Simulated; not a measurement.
## A series in volume per atom on CdTe

All results are calculated. Periodic Kohn-Sham DFT of a crystal at fixed atoms; pressure and stress are positive in compression; the energy is the free energy less that of spherical unpolarised free atoms; site moments are those in the method's own spheres, positive along +z.

Cell of the first row (space group Cmcm, No. 63):
```
cell vectors (Å)
   3.0027    -3.0314     0.0000
   3.0027     3.0314     0.0000
   0.0000     0.0000     5.9663
atoms (fractions of the cell vectors)
Cd  0.27703  0.72297  0.75000
Cd  0.72297  0.27703  0.25000
Te  0.76614  0.23386  0.75000
Te  0.23386  0.76614  0.25000
```

Settings of every row: method all-electron LAPW; functional PBEsol; relativity scalar; k mesh 9x9x6; filling fermi-dirac; smearing width 0.05 eV; basis error target 1 meV/atom; nucleus gaussian.

Atom start moment: 0 on all atoms.

Limits: no spin-orbit coupling on heavy atoms; the cell comes from a prototype or a list of computed structures and needn't be the stable phase.

| row | volume per atom (Å³) | energy less free atoms (eV/atom) | pressure (GPa) |
| --- | --- | --- | --- |
| 1 | 27.154 | -2.6157 | -0.325 |
| 2 | 27.732 | -2.6125 | -1.411 |
| 3 | 28.31 | -2.6056 | -2.368 |
| 4 | 28.599 | -2.601 | -2.803 |
| 5 | 28.888 | -2.5955 | -3.21 |
| 6 | 29.176 | ? | ? |
| 7 | 29.465 | -2.5826 | -3.949 |
| 8 | 30.043 | -2.5672 | -4.594 |
| 9 | 30.621 | -2.5495 | -5.156 |

Question: what energy less free atoms and pressure should row 6 give?

Worked fit of energy less free atoms. Take u = (V_r/V)^(2/3) − 1 with V_r = 28.744 Å³ an atom, which is twice the finite (Eulerian) strain; such expansions in the strain, on which the Birch-Murnaghan equation of state is built, carry the rest volume and the bulk modulus. The shown rows have u = 0.03867, 0.02418, 0.01019, 0.00338, -0.00333, -0.01638, -0.02904, -0.04129. Least squares give energy less free atoms = −2.59833 − 0.8096 × u + 9.175 × u² + 3.6 × u³ eV/atom; a parabola predicts inner rows, each left out in turn, worse (root mean square 6.9e-05 against 4.2e-05 eV/atom). All shown rows lie on it to the printed digit. The withheld row has u = -0.0099, so the fit gives −2.59833 − 0.8096 × (-0.0099) + 9.175 × (-0.0099)² + 3.6 × (-0.0099)³ = -2.5894 eV/atom.

The calculation gave -2.5894 eV/atom. The fit meets it to the printed digit.

Worked fit of pressure. Take u = (V_r/V)^(2/3) − 1 with V_r = 28.744 Å³ an atom, which is twice the finite (Eulerian) strain; such expansions in the strain, on which the Birch-Murnaghan equation of state is built, carry the rest volume and the bulk modulus. The shown rows have u = 0.03867, 0.02418, 0.01019, 0.00338, -0.00333, -0.01638, -0.02904, -0.04129. Least squares give pressure = −3.0107 + 60.798 × u + 219.08 × u² + 120 × u³ GPa; a parabola predicts inner rows, each left out in turn, worse (root mean square 0.002 against 0.00077 GPa). The rows lie off it by 0.000, 0.000, 0.000, 0.000, 0.001, -0.001, 0.000, 0.000. The withheld row has u = -0.0099, so the fit gives −3.0107 + 60.798 × (-0.0099) + 219.08 × (-0.0099)² + 120 × (-0.0099)³ = -3.591 GPa.

The calculation gave -3.591 GPa. The fit meets it to the printed digit.

Time and hardware: 9 timed runs behind this (inputs of 4 atoms) took 49 s to 2.1 min of wall time each (median 62 s), on one thread of Arm Neoverse V1 or Intel Xeon 6975P-C (Granite Rapids). Launch command: `dft run input.yaml --threads 1 --pin off --max-ram 6144MiB --backend cpu --events-out ev --progress --plain --runs-dir out`. The hosts were shared, and the program was a development build.
